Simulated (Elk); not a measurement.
An Elk run on RbCl with settings drawn from a wide range, so not all are converged; totals and levels move with the basis, and no second program has checked them. Method: DFT, TB-mBJ exchange potential with LDA correlation, all-electron APW+lo, Dirac cores, scalar-relativistic bands (Elk 11.2.3 with local patches). Elk's input is in atomic units.

Command: `OMP_NUM_THREADS=1 elk` The run took 62 s on 1 thread of Arm Neoverse V1, on a shared host, peak memory 0.07 GiB.

```
tasks
  0
  110
  115
  21

xctype
  100 208 12

rgkmax
  7

gmaxvr
  12

lmaxapw
  9

lmaxo
  8

lmaxi
  3

nrmtscf
  1

nempty
  4

epspot
  1e-06

epsengy
  1e-05

maxscl
  100

swidth
  0.0005

stype
  0

lradstp
  4

mixtype
  3

hmaxvr
  6

tforce
  .false.

sppath
  './'

avec
  7.33738172845 0.00000000000 0.00000000000
  0.00000000000 7.33738172845 0.00000000000
  0.00000000000 0.00000000000 7.33738172845

atoms
  2
  'Rb.in'
  1
  0.000000000000 0.000000000000 0.000000000000   0.000 0.000 0.000
  'Cl.in'
  1
  0.500000000000 0.500000000000 0.500000000000   0.000 0.000 0.000

ngridk
  4 4 4

plot1d
  8 30
  0.0000000000 0.0000000000 0.0000000000
  0.0000000000 0.5000000000 0.0000000000
  0.5000000000 0.5000000000 0.0000000000
  0.0000000000 0.0000000000 0.0000000000
  0.5000000000 0.5000000000 0.5000000000
  0.0000000000 0.5000000000 0.0000000000
  0.5000000000 0.5000000000 0.5000000000
  0.5000000000 0.5000000000 0.0000000000
```

Muffin-tin radii in the species files: Rb 2.34, Cl 1.98 bohr.

Structure from Materials Project entry mp-23299 (possibly hypothetical), not relaxed further. The listed cell was then made from it by scaling, straining or moving an atom.

INFO.OUT:

```
┌─────────────────────────┐
│ Elk code version 11.2.3 │
└─────────────────────────┘

All units are atomic (Hartree, Bohr, etc.)

┌─────────────────────────────────────────────────┐
│ Ground-state run starting from atomic densities │
└─────────────────────────────────────────────────┘

Lattice vectors :
   7.337381728       0.000000000       0.000000000
   0.000000000       7.337381728       0.000000000
   0.000000000       0.000000000       7.337381728

Reciprocal lattice vectors :
  0.8563252588       0.000000000       0.000000000
   0.000000000      0.8563252588       0.000000000
   0.000000000       0.000000000      0.8563252588

Unit cell volume      :    395.0238721
Brillouin zone volume :   0.6279372741

Muffin-tin inner radius fraction :   0.1000000000E-01

Nuclei treated as point charges

Species : 1 (Rb)
 parameters loaded from : Rb.in
 name : rubidium
 nuclear charge    :   -37.00000000
 electronic charge :    37.00000000
 atomic mass :    155798.2686
 muffin-tin radius :    2.340000000
 number of radial points in muffin-tin :    597
 inner part over the whole radius :   0.9473401499E-02
 number on inner part of muffin-tin    :    421
 approximate nuclear radius :   0.7999050501E-04
 number of mesh points to nuclear radius :    209
 atomic positions (lattice), magnetic fields (Cartesian) :
  1 :   0.00000000  0.00000000  0.00000000    0.00000000  0.00000000  0.00000000

Species : 2 (Cl)
 parameters loaded from : Cl.in
 name : chlorine
 nuclear charge    :   -17.00000000
 electronic charge :    17.00000000
 atomic mass :    64626.86550
 muffin-tin radius :    1.980000000
 number of radial points in muffin-tin :    397
 inner part over the whole radius :   0.9924511231E-02
 number on inner part of muffin-tin    :    277
 approximate nuclear radius :   0.6305718926E-04
 number of mesh points to nuclear radius :    128
 atomic positions (lattice), magnetic fields (Cartesian) :
  1 :   0.50000000  0.50000000  0.50000000    0.00000000  0.00000000  0.00000000

Total number of atoms per unit cell :    2
Total muffin-tin volume :    86.18559835
 ratio of muffin-tin to unit cell volume :   0.2181782025

Spin treatment :
 spin-unpolarised

Number of Bravais lattice symmetries :   48
Number of crystal symmetries         :   48
Crystal has inversion symmetry
Real symmetric eigensolver will be used

k-point grid :      4     4     4
k-point offset :    0.000000000       0.000000000       0.000000000
k-point set is reduced with full crystal symmetry group
Total number of k-points :       10

Muffin-tin radius times maximum |G+k| :    7.000000000
 using average radius
Maximum |G+k| for APW functions       :    3.240740741
Maximum (1/2)|G+k|²                   :    5.251200274
Maximum |G| for potential and density :    12.00000000
Constant for pseudocharge density :    7
 order of it for each species :   14  14
 order of it for pair densities of each species (exact exchange by exxq0 0: 16) :   11   7
Radial integration step length :    4

G-vector grid sizes :     30    30    30
Number of G-vectors :    11513

Maximum angular momentum used for
 APW functions            :    9
 outer part of muffin-tin :    8
 inner part of muffin-tin :    3

Total nuclear charge    :   -54.00000000
Total core charge       :    38.00000000
Total valence charge    :    16.00000000
Total excess charge     :    0.000000000
Total electronic charge :    54.00000000

Effective Wigner radius, rₛ :    1.204241688

Number of empty states         :      8
Total number of valence states :     17
Total number of core states    :     38

Third-order local-orbitals added for an l without core states : T
Total number of local-orbitals :     13

Using Libxc version 7.0.0
Exchange-correlation functional :    100   208    12
 mgga_x_tb09; lda_c_pw
 gradient requirement :    6
 meta-GGA
 potential-only functional

Smearing type :    0
 Gaussian
Smearing width :   0.5000000000E-03
Effective electronic temperature (K) :    157.8875124

Mixing type :    3
 Broyden mixing, J. Phys. A: Math. Gen. 17, L317 (1984)

Kohn-Sham potential initialised from atomic data

┌──────────────────────────────┐
│ Self-consistent loop started │
└──────────────────────────────┘

┌─────────────────┐
│ Loop number : 1 │
└─────────────────┘

Energies :
 Fermi                       :    -0.60360309780531
 sum of occupied eigenvalues :     -2153.2901954749
 electron kinetic            :      3674.9478248727
 core electron kinetic       :      3590.1864253029
 Coulomb                     :     -6981.2472615518
 Coulomb potential           :     -5414.9815418079
 nuclear-nuclear             :     -389.31289705424
 electron-nuclear            :     -7774.5854482004
 Hartree                     :      1182.6510837029
 Madelung                    :     -4273.7564906478
 xc potential                :     -413.25647853962
 exchange                    :      0.0000000000000
 correlation                 :      0.0000000000000
 electron entropic           :    -0.21750552952199E-12
 total energy                :     -3306.2994366791

Density of states at Fermi energy :   0.1740044236E-05
 (states/Hartree/unit cell)

Estimated indirect band gap :   0.3992719898
 from k-point 6 to k-point 1
Estimated direct band gap   :   0.4014564993
 at k-point 1

Charges :
 core                        :    38.00000000
 valence                     :    16.00000000
 interstitial                :    1.797936254
 muffin-tins (core leakage)
  species : 1 (Rb)
   atom 1                    :    35.57605924     (  0.4265148462E-04)
  species : 2 (Cl)
   atom 1                    :    16.62600450     (  0.1362658155E-04)
 total in muffin-tins        :    52.20206375
 total calculated charge     :    53.99802054
 total charge                :    54.00000000
 error                       :   0.1979456122E-02

Tran-Blaha '09 constant c :    1.521117117

┌─────────────────┐
│ Loop number : 2 │
└─────────────────┘

Energies :
 Fermi                       :    -0.59345701219405
 sum of occupied eigenvalues :     -2151.2323194863
 electron kinetic            :      3602.0701875108
 core electron kinetic       :      3523.7652763842
 Coulomb                     :     -6979.3870807645
 Coulomb potential           :     -5414.4925980607
 nuclear-nuclear             :     -389.31289705424
 electron-nuclear            :     -7771.3401668846
 Hartree                     :      1181.2659831743
 Madelung                    :     -4272.1407817342
 xc potential                :     -338.80990893647
 exchange                    :      0.0000000000000
 correlation                 :      0.0000000000000
 electron entropic           :    -0.21744661858335E-12
 total energy                :     -3377.3168932537

Density of states at Fermi energy :   0.1739572949E-05
 (states/Hartree/unit cell)

Estimated indirect band gap :   0.3955046392
 from k-point 6 to k-point 1
Estimated direct band gap   :   0.3977207318
 at k-point 1

Charges :
 core                        :    38.00000000
 valence                     :    16.00000000
 interstitial                :    1.823250566
 muffin-tins (core leakage)
  species : 1 (Rb)
   atom 1                    :    35.57075652     (  0.4428769356E-04)
  species : 2 (Cl)
   atom 1                    :    16.60599292     (  0.1401431645E-04)
 total in muffin-tins        :    52.17674943
 total calculated charge     :    53.99802861
 total charge                :    54.00000000
 error                       :   0.1971389791E-02

Tran-Blaha '09 constant c :    1.517830918

RMS change in Kohn-Sham potential (target) :    4340.566346     (  0.1000000000E-05)
Absolute change in total energy (target)   :    71.01745657     (  0.1000000000E-04)

[... loops left out ...]

┌──────────────────┐
│ Loop number : 99 │
└──────────────────┘

Energies :
 Fermi                       :     0.74522166261400E-01
 sum of occupied eigenvalues :     -2013.2415858393
 electron kinetic            :      3537.2583171630
 core electron kinetic       :      3482.7447479636
 Coulomb                     :     -6850.8736654189
 Coulomb potential           :     -5375.1649129359
 nuclear-nuclear             :     -389.31289705424
 electron-nuclear            :     -7553.0618084936
 Hartree                     :      1091.5010401289
 Madelung                    :     -4163.2912089510
 xc potential                :     -175.33499006641
 exchange                    :      0.0000000000000
 correlation                 :      0.0000000000000
 electron entropic           :    -0.21729943561421E-12
 total energy                :     -3313.6153482560

Density of states at Fermi energy :   0.1738395485E-05
 (states/Hartree/unit cell)

Estimated indirect band gap :   0.2751230362
 from k-point 6 to k-point 1
Estimated direct band gap   :   0.2777532550
 at k-point 1

Charges :
 core                        :    38.00000000
 valence                     :    16.00000000
 interstitial                :    3.799676386
 muffin-tins (core leakage)
  species : 1 (Rb)
   atom 1                    :    35.06106642     (  0.3711610631E-03)
  species : 2 (Cl)
   atom 1                    :    15.13925720     (  0.6619235726E-04)
 total in muffin-tins        :    50.20032361
 total calculated charge     :    54.00154853
 total charge                :    54.00000000
 error                       :   0.1548531770E-02

Tran-Blaha '09 constant c :    1.358366091

RMS change in Kohn-Sham potential (target) :   0.6384544426E-02 (  0.1000000000E-05)
Absolute change in total energy (target)   :   0.2607021088E-07 (  0.1000000000E-04)

┌───────────────────┐
│ Loop number : 100 │
└───────────────────┘

Reached self-consistent loops maximum

Energies :
 Fermi                       :     0.74522166321128E-01
 sum of occupied eigenvalues :     -2013.2415858559
 electron kinetic            :      3537.2583171298
 core electron kinetic       :      3482.7447479379
 Coulomb                     :     -6850.8736654137
 Coulomb potential           :     -5375.1649129367
 nuclear-nuclear             :     -389.31289705424
 electron-nuclear            :     -7553.0618084811
 Hartree                     :      1091.5010401217
 Madelung                    :     -4163.2912089453
 xc potential                :     -175.33499004893
 exchange                    :      0.0000000000000
 correlation                 :      0.0000000000000
 electron entropic           :    -0.21729943560859E-12
 total energy                :     -3313.6153482839

Density of states at Fermi energy :   0.1738395485E-05
 (states/Hartree/unit cell)

Estimated indirect band gap :   0.2751230362
 from k-point 6 to k-point 1
Estimated direct band gap   :   0.2777532549
 at k-point 1

Charges :
 core                        :    38.00000000
 valence                     :    16.00000000
 interstitial                :    3.799676387
 muffin-tins (core leakage)
  species : 1 (Rb)
   atom 1                    :    35.06106642     (  0.3711610644E-03)
  species : 2 (Cl)
   atom 1                    :    15.13925720     (  0.6619235735E-04)
 total in muffin-tins        :    50.20032361
 total calculated charge     :    54.00154853
 total charge                :    54.00000000
 error                       :   0.1548531716E-02

Tran-Blaha '09 constant c :    1.358366091

┌──────────────────────────────┐
│ Self-consistent loop stopped │
└──────────────────────────────┘

Warning : core states of species 1 leak from the muffin-tin :   0.3711610644E-03

Wrote STATE.OUT
```

The stock basis lacks local orbitals for the empty d or f shells here, so gaps and empty levels are unreliable.
